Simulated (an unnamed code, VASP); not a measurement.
**Al11O16 (start site: Al_i (8-fold void)) in two plane-wave programs**

One calculation is typed for both programs; each brings its own data sets. How far apart do they land? The cell is taken from a series of runs on this material, whose earlier steps may have relaxed, scaled, displaced or heated it; both programs get it as it stands.

Main program and level: unnamed code; plane waves, with VASP 6.6.1 beside it; PBEsol.

## Step 1: Starting point

The cell holds 81 atoms: 33 Al and 48 O. Cell: a = 10.280 Å, b = 10.280 Å, c = 10.280 Å, α = 55.3°, β = 55.3°, γ = 55.3°. It derives from Al2O3 (Al2O3 (R-3c)). Nearest the centre at fractional (0.495, 0.496, 0.009): Al33 at 0.08 Å, O60 at 1.81 Å, O39 at 1.82 Å, O49 at 1.87 Å, O68 at 1.88 Å, O76 at 1.93 Å, O53 at 1.93 Å, Al27 at 2.32 Å.

Coordinates:

```cif
data_structure
_symmetry_space_group_name_H-M 'P 1'
_symmetry_Int_Tables_number 1
_cell_length_a 10.2795
_cell_length_b 10.2795
_cell_length_c 10.2795
_cell_angle_alpha 55.343
_cell_angle_beta 55.343
_cell_angle_gamma 55.343
_cell_volume 684.98
loop_
_atom_site_label
_atom_site_type_symbol
_atom_site_fract_x
_atom_site_fract_y
_atom_site_fract_z
_atom_site_occupancy
Al1 Al 0.31843 0.31788 0.33206 1
Al2 Al 0.42457 0.42691 0.42805 1
Al3 Al 0.07275 0.07307 0.07422 1
Al4 Al 0.17454 0.17362 0.17721 1
Al5 Al 0.31623 0.31614 0.81577 1
Al6 Al 0.41079 0.41074 0.91035 1
Al7 Al 0.07310 0.07302 0.57264 1
Al8 Al 0.17632 0.17623 0.67587 1
Al9 Al 0.32232 0.82537 0.32583 1
Al10 Al 0.42531 0.92713 0.42641 1
Al11 Al 0.07148 0.57538 0.07254 1
Al12 Al 0.16745 0.68151 0.18162 1
Al13 Al 0.31794 0.83243 0.81798 1
Al14 Al 0.42698 0.92841 0.92412 1
Al15 Al 0.07315 0.57458 0.57230 1
Al16 Al 0.17368 0.67759 0.67409 1
Al17 Al 0.82628 0.32224 0.32497 1
Al18 Al 0.92687 0.42521 0.42676 1
Al19 Al 0.57299 0.07141 0.07499 1
Al20 Al 0.68207 0.16736 0.18112 1
Al21 Al 0.83252 0.31835 0.81749 1
Al22 Al 0.92849 0.42449 0.92653 1
Al23 Al 0.57467 0.07267 0.57268 1
Al24 Al 0.67768 0.17446 0.67323 1
Al25 Al 0.82369 0.82359 0.32322 1
Al26 Al 0.92691 0.92682 0.42644 1
Al27 Al 0.58919 0.58913 0.08872 1
Al28 Al 0.68377 0.68368 0.18331 1
Al29 Al 0.82543 0.82622 0.82185 1
Al30 Al 0.92721 0.92679 0.92484 1
Al31 Al 0.57546 0.57289 0.57101 1
Al32 Al 0.68159 0.68199 0.66699 1
Al33 Al 0.50003 0.49990 0.99954 1
O34 O 0.22276 0.02766 0.37417 1
O35 O 0.47404 0.12774 0.27460 1
O36 O 0.03295 0.37412 0.22094 1
O37 O 0.37610 0.21320 0.02401 1
O38 O 0.12251 0.27757 0.47448 1
O39 O 0.29564 0.46432 0.11530 1
O40 O 0.22368 0.02380 0.87617 1
O41 O 0.47287 0.12347 0.77266 1
O42 O 0.02390 0.37654 0.72323 1
O43 O 0.37661 0.22361 0.52345 1
O44 O 0.12357 0.27302 0.97242 1
O45 O 0.27308 0.47281 0.62313 1
O46 O 0.22494 0.52587 0.37170 1
O47 O 0.47553 0.62382 0.28625 1
O48 O 0.02503 0.87743 0.22187 1
O49 O 0.38422 0.70433 0.03508 1
O50 O 0.12541 0.77714 0.47176 1
O51 O 0.27857 0.96695 0.12537 1
O52 O 0.21325 0.52438 0.87567 1
O53 O 0.46439 0.61567 0.79520 1
O54 O 0.02773 0.87456 0.72229 1
O55 O 0.37420 0.72133 0.53247 1
O56 O 0.12780 0.77499 0.97357 1
O57 O 0.27765 0.97486 0.62206 1
O58 O 0.72234 0.02493 0.37704 1
O59 O 0.97223 0.12531 0.27676 1
O60 O 0.53556 0.38413 0.20395 1
O61 O 0.87215 0.22487 0.02549 1
O62 O 0.62581 0.27849 0.46661 1
O63 O 0.78668 0.47546 0.12344 1
O64 O 0.72141 0.03286 0.87374 1
O65 O 0.97494 0.12243 0.77720 1
O66 O 0.52445 0.37601 0.71284 1
O67 O 0.87464 0.22266 0.52727 1
O68 O 0.61580 0.29553 0.96394 1
O69 O 0.77505 0.47395 0.62737 1
O70 O 0.72688 0.52701 0.37594 1
O71 O 0.97610 0.62330 0.27582 1
O72 O 0.52710 0.87634 0.22640 1
O73 O 0.87640 0.72680 0.02663 1
O74 O 0.62340 0.77619 0.47563 1
O75 O 0.77629 0.97601 0.12292 1
O76 O 0.70442 0.53548 0.88375 1
O77 O 0.96704 0.62575 0.77812 1
O78 O 0.52595 0.87206 0.72450 1
O79 O 0.87753 0.72224 0.52455 1
O80 O 0.62390 0.78664 0.97505 1
O81 O 0.77721 0.97214 0.62493 1
```

## Step 2: unnamed code: single point, PBEsol, pair 1

The unnamed code runs on its default PAW (the set named soft_2) files.

A single point takes one fixed geometry, so differences don't come from the geometry; what else differs is listed under the comparison.

input.yaml

```yaml
crystal:
  checkpoint: "../qp2_M1.relax.run"
  host: checkpoint
basis:
  ecutwfc: 420
  xc_grid: 2
hamiltonian:
  xc: pbesol
kpoints:
  mp_grid: { grid: [2, 2, 2], shift: [0.5, 0.5, 0.5] }
scf:
  occupations: { method: fermi_dirac, width: 0.01 }
  max_iter: 60
output:
  forces: true
  eigenvalues: true
  charged_corrections: { defect_position: [0.494839, 0.495925, 0.009237] }
checkpoint:
  read: "../qp2_M1.relax.run"
  write: "../qp2_M1.point_neutral.run"
  compress: false
  write_wavefunctions: false
  write_every: 100000
magnetization:
  spin_polarized: true
  initial_magnetization: 1
  spin_locking: { lock_magnetization: hard }
```

The run is started by

```sh
$ dft run input.yaml --threads 8 --pin off --max-ram 22609MiB --backend cpu --events-out ev --progress --plain --runs-dir out
```

Numbers of over 12 decimals in the logs are rounded to 6 here.

What it wrote:

```text
checkpoint.read: neither the saved density nor the saved orbitals are used: the state is of another total charge, and does not settle where this run's electrons and spins go. The run starts from its atoms. Which states do: the manual's quickstart, A charge series.
crystal.checkpoint: the structure is that of <dir>, a `relax` run, at its step 6: its result, under pbesol at a charge of 2 e; 81 atoms read, 0 with a starting moment; this deck's charge is 0 e; no density is read with it (checkpoint.read); crystal.structure_sha256 for this input is
Engine: dft, aarch64-unknown-linux-gnu
Pseudopotentials: kind: paw
Pseudopotential: Al, paw, valence charge 3, recommended cutoff 420 eV (normal), Al.paw
Pseudopotential: O, paw, valence charge 6, recommended cutoff 420 eV (normal), O.paw
Functional definition: PBEsol
  exchange = pbesol_x
  correlation = pbesol_c
Crystal: 81 atoms, lattice volume = 684.980 Å³
Basis set: ecut = 420 eV, 13367 PW (Γ), exchange–correlation on 144×144×144 points (8 copies of the dense FFT grid, shifted against one another)
Bands: 275, of which v1, the nominal top of the filled ones, is band 194 counted from 1 (193 counted from 0)
Symmetry: 1 space group operations
Space group: P1 (ITA 1), of the structure as read, at distance tolerance 8.8e-5 Å
Magnetic group: BNS 1.1 (UNI 1), of the structure as read, at distance tolerance 8.8e-5 Å
k-points: 4 of 8 (time reversal used)
Non-local potential: Al, projectors of the file, l = 0: 2, l = 1: 2, l = 2: 1
Non-local potential: O, projectors of the file, l = 0: 2, l = 1: 2, l = 2: 1
PAW form: soft (Blöchl's): semilocal exchange-correlation on the pseudo side does not see the compensation charge
PAW frozen core: Al, regenerated for the run's functional, and the local potential with it (the file was generated under x = pbe(κ = 0.804, μ = 0.219515), c = pbe(β = 0.066725))
PAW frozen core: O, regenerated for the run's functional, and the local potential with it (the file was generated under x = pbe(κ = 0.804, μ = 0.219515), c = pbe(β = 0.066725))
PAW one-centre angular grid: Al, 110 points (default); XC on 64 Gauss nodes
PAW one-centre angular grid: O, 110 points (default); XC on 64 Gauss nodes
Initial density: superposition of atomic densities (chi_scale 0.1, normalization cell, long waves kept (reshape's long-wave potential 0.07 eV rms))
Starting moments: Σ|m| = 1 μB on 81 of 81 sites
Initial wavefunctions: pseudopotential atomic-orbital guess
Functional: x = pbesol(κ = 0.804, μ = 0.123457), c = pbesol(β = 0.046)
SCF iter   1: F=—  HF=-44368.778141 eV  |F-HF|=—  |Δ(HF+E_count)|=         —  Δρ=5.79e-2 (↑5.75e-2 ↓5.79e-2)  dr2=8.84e1  dr2_m=2.61e-3  M=1.000 μB ∫|m|=1.000 μB  β_m=0.30  ethr=3.10e-3  ⟨swp⟩=6.8  Hψ=10058  notcnv=0  defer=294
preconditioner: auto → Resta (q_TF=auto, 2.481 Å⁻¹)  ε∞=3.4  [insulator: Δε(μ)=0.285 eV  Ē_g=18.198 eV  σ=0.010 eV  W_gap=1.00  n_scr=174 (ndim 8)  ℏωp=27.9 eV  f_vac=0.000  D(μ)=0.00/eV (n_scr^D=0)  ε∞_Penn≈3.4]
spin=Collinear: Resta preconditioning applied to the charge; magnetization (m = ρ↑ − ρ↓) channel mixes plain (no charge-response kernel on spin).
SCF iter   2: F=—  HF=-44348.259291 eV  |F-HF|=—  |Δ(HF+E_count)|=    2.05e1  Δρ=2.84e-2 (↑2.80e-2 ↓2.84e-2)  dr2=2.18e1  dr2_m=1.42e-3  M=1.000 μB ∫|m|=1.000 μB  β_m=0.43  ethr=3.10e-3  ⟨swp⟩=2.0  Hψ=3975  notcnv=0  defer=611
SCF iter   3: F=—  HF=-44342.170490 eV  |F-HF|=—  |Δ(HF+E_count)|=    6.09e0  Δρ=1.25e-2 (↑1.22e-2 ↓1.25e-2)  dr2=2.04e0  dr2_m=2.83e-4  M=1.000 μB ∫|m|=1.001 μB  β_m=0.70  ethr=3.10e-3  ⟨swp⟩=3.2  Hψ=3780  notcnv=0  defer=611
SCF iter   4: F=—  HF=-44341.724408 eV  |F-HF|=—  |Δ(HF+E_count)|=   4.46e-1  Δρ=8.45e-4 (↑8.45e-4 ↓8.39e-4)  dr2=1.15e-2  dr2_m=7.02e-6  M=1.000 μB ∫|m|=1.005 μB  β_m=0.77  ethr=5.27e-4  ⟨swp⟩=3.8  Hψ=2659  notcnv=0  defer=602
SCF iter   5: F=—  HF=-44341.727331 eV  |F-HF|=—  |Δ(HF+E_count)|=   2.92e-3  Δρ=3.82e-4 (↑3.82e-4 ↓3.78e-4)  dr2=2.62e-3  dr2_m=7.63e-7  M=1.000 μB ∫|m|=1.005 μB  β_m=0.76  ethr=2.96e-6  ⟨swp⟩=3.1  Hψ=3237  notcnv=0  defer=602
SCF iter   6: F=—  HF=-44341.727515 eV  |F-HF|=—  |Δ(HF+E_count)|=   1.84e-4  Δρ=1.84e-4 (↑1.84e-4 ↓1.82e-4)  dr2=6.52e-4  dr2_m=1.94e-7  M=1.000 μB ∫|m|=1.005 μB  β_m=0.73  ethr=6.78e-7  ⟨swp⟩=2.0  Hψ=3084  notcnv=0  defer=602
SCF iter   7: F=—  HF=-44341.727529 eV  |F-HF|=—  |Δ(HF+E_count)|=   1.34e-5  Δρ=6.02e-5 (↑6.02e-5 ↓5.94e-5)  dr2=7.51e-5  dr2_m=3.75e-8  M=1.000 μB ∫|m|=1.005 μB  β_m=0.86  ethr=1.68e-7  ⟨swp⟩=2.8  Hψ=2982  notcnv=0  defer=602
SCF iter   8: F=—  HF=-44341.728047 eV  |F-HF|=—  |Δ(HF+E_count)|=   5.18e-4  Δρ=1.98e-5 (↑1.98e-5 ↓1.98e-5)  dr2=7.78e-6  dr2_m=2.96e-9  M=1.000 μB ∫|m|=1.005 μB  β_m=0.76  ethr=1.94e-8  ⟨swp⟩=2.0  Hψ=3098  notcnv=0  defer=602
SCF iter   9: F=—  HF=-44341.728048 eV  |F-HF|=—  |Δ(HF+E_count)|=   7.14e-7  Δρ=4.01e-6 (↑4.01e-6 ↓4.00e-6)  dr2=3.27e-7  dr2_m=2.82e-10  M=1.000 μB ∫|m|=1.005 μB  β_m=0.74  ethr=2.01e-9  ⟨swp⟩=2.0  Hψ=2936  notcnv=0  defer=602
[...]
k-point 1 ↑: bands = [... 190 lower, 7.6145, 7.6361, 14.7735, 15.2753, 15.6989, 16.1392, 16.2064, 16.5034, ... 77 higher]
  k-point 2 ↑: bands = [... 190 lower, 7.6144, 7.6363, 14.7734, 15.2755, 15.6989, 16.1390, 16.2064, 16.5036, ... 77 higher]
  k-point 3 ↓: bands = [... 190 lower, 7.6308, 7.6507, 14.8180, 15.3255, 15.7447, 16.1916, 16.2473, 16.5632, ... 77 higher]
```

It took 77 s on 8 threads of Arm Neoverse V2, shared host; peak memory 6.5 GiB.

## Step 3: VASP: single point, PBEsol, pair 1

The same cell, functional, mesh and smearing now go to VASP, with its own data sets.

Lines of VASP's logs that name or quote its potential files are left out.

INCAR

```
SYSTEM = Al11O16
PREC = Accurate
ENCUT = 520
EDIFF = 1E-06
NELM = 200
ISMEAR = -1
SIGMA = 0.01
LREAL = Auto
ALGO = Normal
GGA = PS
NBANDS = 256
ISPIN = 2
MAGMOM = 0 0 0 0 0 0 0 0.01 0 0 0 0 0 0 0 0 0 0 0 0 0 0 0 0 0.01 0 0 0 0 0 0 0 0 0.01 0.01 0.01 0.01 0.01 0.01 0.01 0.01 0.01 0.01 0.01 0.01 0.01 0.01 0.01 0.01 0.01 0.01 0.01 0.01 0.01 0.01 0.01 0.01 0.01 0.01 0.01 0.01 0.01 0.01 0.01 0.01 0.01 0.01 0.01 0.01 0.01 0.01 0.01 0.01 0.01 0.01 0.01 0.01 0.01 0.01 0.01 0.01
LORBIT = 11
LWAVE = .FALSE.
LCHARG = .FALSE.
ISIF = 2
ISYM = 0
NUPDOWN = 1
LASPH = .TRUE.
GGA_COMPAT = .FALSE.
KPAR = 4
```

POSCAR

```
Al11O16
1.0
    4.7738674274      2.7561936443      8.6765380597
   -4.7738674274      2.7561936443      8.6765380597
    0.0000000000     -5.5123872885      8.6765380597
Al O
33 48
Direct
    0.3184282975      0.3178787256      0.3320589504
    0.4245656641      0.4269106586      0.4280537066
    0.0727518703      0.0730674802      0.0742208300
    0.1745434768      0.1736161500      0.1772087051
    0.3162327128      0.3161404763      0.8157724674
    0.4107875555      0.4107394357      0.9103451967
    0.0731009259      0.0730197324      0.5726388518
    0.1763212374      0.1762331043      0.6758657907
    0.3223158256      0.8253659617      0.3258270100
    0.4253107686      0.9271291305      0.4264068988
    0.0714777149      0.5753804078      0.0725387112
    0.1674505087      0.6815070547      0.1816240134
    0.3179396418      0.8324294986      0.8179778552
    0.4269788256      0.9284062114      0.9241161533
    0.0731464962      0.5745816129      0.5723032609
    0.1736845944      0.6775887707      0.6740905159
    0.8262797564      0.3222412475      0.3249722646
    0.9268667876      0.4252112402      0.4267593557
    0.5729893872      0.0714107803      0.0749852064
    0.6820683306      0.1673572803      0.1811223505
    0.8325175753      0.3183547180      0.8174910857
    0.9284870210      0.4244931764      0.9265324450
    0.5746741144      0.0726742530      0.5726831619
    0.6776774171      0.1744601075      0.6732291550
    0.8236909187      0.8235903275      0.3232207118
    0.9269129793      0.9268172154      0.4264435577
    0.5891890308      0.5891327578      0.0887179908
    0.6837673943      0.6836751258      0.1833052495
    0.8254342140      0.8262168382      0.8218516589
    0.9272131525      0.9267889338      0.9248381256
    0.5754560865      0.5728929761      0.5710077692
    0.6815884621      0.6819878715      0.6669855837
    0.5000298323      0.4999016519      0.9995403775
    0.2227563499      0.0276596675      0.3741705809
    0.4740351347      0.1277390296      0.2746047284
    0.0329500199      0.3741235184      0.2209411122
    0.3761023951      0.2131951512      0.0240105074
    0.1225138203      0.2775727890      0.4744794921
    0.2956372752      0.4643246641      0.1152954360
    0.2236808302      0.0237991272      0.8761728016
    0.4728655211      0.1234742073      0.7726555808
    0.0239007940      0.3765359814      0.7232313720
    0.3766068942      0.2236081883      0.5234459471
    0.1235679312      0.2730219021      0.9724249014
    0.2730830675      0.4728091182      0.6231302146
    0.2249435724      0.5258739778      0.3716989897
    0.4755264911      0.6238230738      0.2862518496
    0.0250335287      0.8774277686      0.2218709917
    0.3842174599      0.7043329507      0.0350819465
    0.1254058319      0.7771353370      0.4717575497
    0.2785724118      0.9669534406      0.1253663802
    0.2132547696      0.5243756799      0.8756705758
    0.4643873532      0.6156680988      0.7952046448
    0.0277292236      0.8745585871      0.7222946883
    0.3741996181      0.7213278182      0.5324707190
    0.1278014110      0.7749893180      0.9735746287
    0.2776486798      0.9748595113      0.6220583009
    0.7223388766      0.0249344801      0.3770442316
    0.9722303253      0.1253131793      0.2767605940
    0.5355583244      0.3841335401      0.2039475973
    0.8721510926      0.2248676822      0.0254947816
    0.6258104638      0.2784886056      0.4666093227
    0.7866844442      0.4754586345      0.1234417309
    0.7214099284      0.0328578553      0.8737399496
    0.9749384778      0.1224298396      0.7771970492
    0.5244499871      0.3760071591      0.7128355328
    0.8746407668      0.2226647139      0.5272737583
    0.6157964176      0.2955305351      0.9639389698
    0.7750518217      0.4739489431      0.6273668442
    0.7268832754      0.5270115798      0.3759404195
    0.9761019910      0.6233041716      0.2758225109
    0.5270964365      0.8763416912      0.2263990525
    0.8764043472      0.7268048727      0.0266347823
    0.6233987405      0.7761870101      0.4756349738
    0.7762926996      0.9760135500      0.1229229939
    0.7044178729      0.5354759724      0.8837496275
    0.9670378002      0.6257495825      0.7781156989
    0.5259458420      0.8720574892      0.7244962742
    0.8775265780      0.7222380522      0.5245545944
    0.6238957981      0.7866364340      0.9750496774
    0.7772147733      0.9721389388      0.6249341245
```

KPOINTS

```
Points of the shifted mesh
8
Reciprocal
 0.2500000000  0.2500000000  0.2500000000 1
 0.2500000000  0.2500000000  0.7500000000 1
 0.2500000000  0.7500000000  0.2500000000 1
 0.2500000000  0.7500000000  0.7500000000 1
 0.7500000000  0.2500000000  0.2500000000 1
 0.7500000000  0.2500000000  0.7500000000 1
 0.7500000000  0.7500000000  0.2500000000 1
 0.7500000000  0.7500000000  0.7500000000 1
```

Potentials, in the order of the species: Al and O (PBE family, release 64).

The run is started by

```sh
$ mpirun -np 8 vasp_std
```

What it wrote:

```text
[banner, memory and clock lines left out]
running    8 mpi-ranks, on    1 nodes
[...]
|                                                                             |
|           W    W    AA    RRRRR   N    N  II  N    N   GGGG   !!!           |
|           W    W   A  A   R    R  NN   N  II  NN   N  G    G  !!!           |
|           W    W  A    A  R    R  N N  N  II  N N  N  G       !!!           |
|           W WW W  AAAAAA  RRRRR   N  N N  II  N  N N  G  GGG   !            |
|           WW  WW  A    A  R   R   N   NN  II  N   NN  G    G                |
|           W    W  A    A  R    R  N    N  II  N    N   GGGG   !!!           |
|                                                                             |
|     For optimal performance we recommend to set                             |
|       NCORE = 2 up to number-of-cores-per-socket                            |
|     NCORE specifies how many cores store one orbital (NPAR=cpu/NCORE).      |
|     This setting can greatly improve the performance of VASP for DFT.       |
[...]
|                                                                             |
|     You enforced a specific xc type in the INCAR file but a different       |
|     [... a line on the potential file left out ...]
|     I HOPE YOU KNOW WHAT YOU ARE DOING!                                     |
|                                                                             |

 LDA part: xc-table for (Slater+PW92), standard interpolation
 POSCAR, INCAR and KPOINTS ok, starting setup
[...]
entering main loop
       N       E                     dE             d eps       ncg     rms          rms(c)
DAV:   1     0.201969554307E+04    0.20197E+04   -0.20441E+05  8224   0.145E+03
DAV:   2    -0.534040098517E+03   -0.25537E+04   -0.24892E+04  9712   0.317E+02
DAV:   3    -0.676769441865E+03   -0.14273E+03   -0.14143E+03 10112   0.768E+01
DAV:   4    -0.678705579816E+03   -0.19361E+01   -0.19226E+01  9856   0.900E+00
[...]
DAV:  13    -0.619735818844E+03    0.50647E-05   -0.34178E-04 10280   0.514E-02    0.248E-02
DAV:  14    -0.619735816127E+03    0.27173E-05   -0.89835E-05  9560   0.208E-02    0.784E-03
DAV:  15    -0.619735815390E+03    0.73629E-06   -0.43998E-06  6984   0.472E-03
   1 F= -.61973582E+03 E0= -.61973582E+03  d E =-.164935E-08  mag=     1.0001
```

Parts of OUTCAR (step 3):

```text
  FREE ENERGIE OF THE ION-ELECTRON SYSTEM (eV)
  ---------------------------------------------------
  free  energy   TOTEN  =      -619.7358153904 eV

  energy  without entropy=     -619.7358153887  energy(sigma->0) =     -619.73581539

 magnetization (x)
# of ion       s       p       d       tot
------------------------------------------
    1        0.007   0.002   0.000   0.009
    2        0.005   0.001   0.000   0.006
    3        0.004   0.001   0.000   0.005
    4        0.004   0.001   0.000   0.005
    5        0.004   0.002   0.000   0.006
    6        0.005   0.003   0.000   0.008
    7        0.005   0.001   0.000   0.006
    8        0.009   0.002   0.000   0.011
    9        0.004   0.001   0.000   0.005
   10        0.004   0.001   0.000   0.005
   11        0.005   0.001   0.000   0.006
   12        0.007   0.002   0.000   0.009
   13        0.007   0.002   0.000   0.009
[...]
--------------------------------------------------
tot          0.397   0.172   0.000   0.569
```

The run ends at a pressure of 11.53 GPa, with forces up to 0.25 eV/Å.

## Step 4: Comparison

Known differences besides the potentials themselves: VASP starts from the moments at which the unnamed code ended; the cutoff is 420 eV in the unnamed code and 520 eV in VASP (PREC = Accurate, projectors in real space); the unnamed code makes its cores anew for this functional, VASP keeps those of its PBE data sets. Total energies have different zeros and are not compared.

Both answers:

```csv
quantity,unnamed code,VASP,difference
"total moment, fixed by the input (μB)",1.00,1.00,0.00
```

Forces on 10 of the 81 atoms, those with the largest forces and the largest differences (eV/Å; atoms numbered as in POSCAR):

```csv
atom,"unnamed code x, y, z","VASP x, y, z"
Al6,"0.001, -0.001, 0.104","0.000, -0.002, 0.144"
Al27,"-0.001, -0.003, -0.104","-0.001, -0.004, -0.140"
O39,"-0.125, -0.154, -0.105","-0.142, -0.169, -0.116"
O47,"-0.059, -0.044, 0.160","-0.069, -0.058, 0.181"
O49,"-0.194, 0.028, 0.107","-0.216, 0.036, 0.118"
O53,"-0.069, 0.188, -0.108","-0.073, 0.210, -0.119"
O60,"0.072, -0.184, 0.106","0.076, -0.206, 0.118"
O68,"0.193, -0.034, -0.107","0.214, -0.040, -0.119"
O69,"0.047, 0.157, -0.146","0.038, 0.163, -0.152"
O76,"0.123, 0.154, 0.106","0.140, 0.170, 0.117"
```

The forces differ by 8.7 meV/Å r.m.s., which is 9.2 % of the r.m.s. force of 0.094 eV/Å (both taken over all components).

(Part 1 of 2 ends here.)

[Lines on the potential files, build, host, timing and source positions are cut from VASP's logs without a mark.]

[Logs are printed without paths, hosts, clocks, repeated set-up lines and the standing remarks that a program may print on its own settings, such as how far it seeks lower states.]

[Hosts, paths, dates, database ids (printed as entryN), source tags and the programs' standing remarks are cut or masked in the printed files.]

[VASP runs that did not converge can be left out without a line of their own.]
